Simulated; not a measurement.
# LaRh3B2 (P6/mmm): equation of state

One table from this session's results is given with a row withheld; the runs are named, their logs left out.

Method: DFT PBE, scalar-relativistic, plane waves, PAW.

**The system as given**

The structure is hexagonal, space group P6/mmm (No. 191). Conventional cell: a = 5.503 Å, b = 5.503 Å, c = 3.158 Å, α = 90.00°, β = 90.00°, γ = 120.00°. La (site symmetry 6/mmm) has 2 La at 3.16 Å and 12 Rh at 3.17 Å and 6 B at 3.18 Å as nearest neighbours. B (site symmetry -6m2) is surrounded by 6 Rh at 2.24 Å and 3 La at 3.18 Å. Around Rh (site symmetry mmm) lie 4 B at 2.24 Å.

Coordinates:

```cif
data_structure
_symmetry_space_group_name_H-M 'P 1'
_symmetry_Int_Tables_number 1
_cell_length_a 5.5031
_cell_length_b 5.5031
_cell_length_c 3.1578
_cell_angle_alpha 90.000
_cell_angle_beta 90.000
_cell_angle_gamma 120.000
_cell_volume 82.82
loop_
_atom_site_label
_atom_site_type_symbol
_atom_site_fract_x
_atom_site_fract_y
_atom_site_fract_z
_atom_site_occupancy
La1 La 0.00000 0.00000 0.00000 1
B1 B 0.33333 0.66667 0.00000 1
B2 B 0.66667 0.33333 0.00000 1
Rh1 Rh 0.50000 0.00000 0.50000 1
Rh2 Rh 0.50000 0.50000 0.50000 1
Rh3 Rh 0.00000 0.50000 0.50000 1
```

This cell comes from an earlier session at PBE: 13.803 Å³/atom at 0.00 GPa, on a 8×8×12 mesh.

Volume factors to run: 0.980, 1.020, 0.960, 1.040.

The first run:

Input file input.yaml:

```yaml
crystal:
  lattice:
    - [5.4661547915, 0.0, 0.0]
    - [-2.7330773957, 4.7338289105, 0.0]
    - [0.0, 0.0, 3.1366276299]
  atoms:
    - { symbol: La, position: [0.0, 0.0, 0.0] }
    - { symbol: B, position: [0.3333333333, 0.6666666667, 0.0] }
    - { symbol: B, position: [0.6666666667, 0.3333333333, 0.0] }
    - { symbol: Rh, position: [0.5, 0.0, 0.5] }
    - { symbol: Rh, position: [0.5, 0.5, 0.5] }
    - { symbol: Rh, position: [0.0, 0.5, 0.5] }
basis:
  ecutwfc: 420
  ecutrho_ratio: 4
kpoints:
  mp_grid: { grid: [8, 8, 12] }
hamiltonian:
  xc: pbe
scf:
  occupations: { method: gaussian, width: 0.05 }
output:
  forces: true
  stress: true
  eigenvalues: true
relax:
  f_tol: 0.01
  max_steps: 40
  cell: { stress_tol: 0.1, fix: [volume] }
```

On the command line:

```
dft run input.yaml --threads 2 --pin off --max-ram 5120MiB --backend cpu --events-out ev --progress --plain --runs-dir out
```

Among the steps run: Scaling the volume by 0.980; Scaling the volume by 1.020; Volume × 0.960; Scaling the volume by 1.040.

One table of the session follows, with a row left open; its other results are not shown here.

It belongs to the step «The fit». 

```
volume (Å³/atom)  energy (meV/atom)  pressure (GPa)
          13.251              14.71            8.87
          13.527                  ?               ?
          13.803               0.00            0.00
          14.079               3.30           -3.75
          14.355              12.71           -7.11
```

**Question.** Estimate the row for volume (Å³/atom) = 13.527.

Worked estimate for «energy (meV/atom)». A straight line through the neighbours (13.251, 14.71) and (13.803, 0.00) gives 14.71 + (0.00 − 14.71) × (13.527 − 13.251) / (13.803 − 13.251) = 7.36; a parabola fitted to 3 rows on both sides gives 3.80.

The run gave: energy (meV/atom): 3.54; pressure (GPa): 4.19. In «energy (meV/atom)» the line misses by +3.82 and the parabola by +0.26.

Wall times with 6 atoms in the input, where recorded: PBE fixed-volume relaxation (4 runs), 22 to 26 s each; PBE single point, 61 s. They ran on 2 threads of Arm Neoverse V1. Each time covers all that its run computed. The hosts were shared, so the times are rough. The program was a development build.
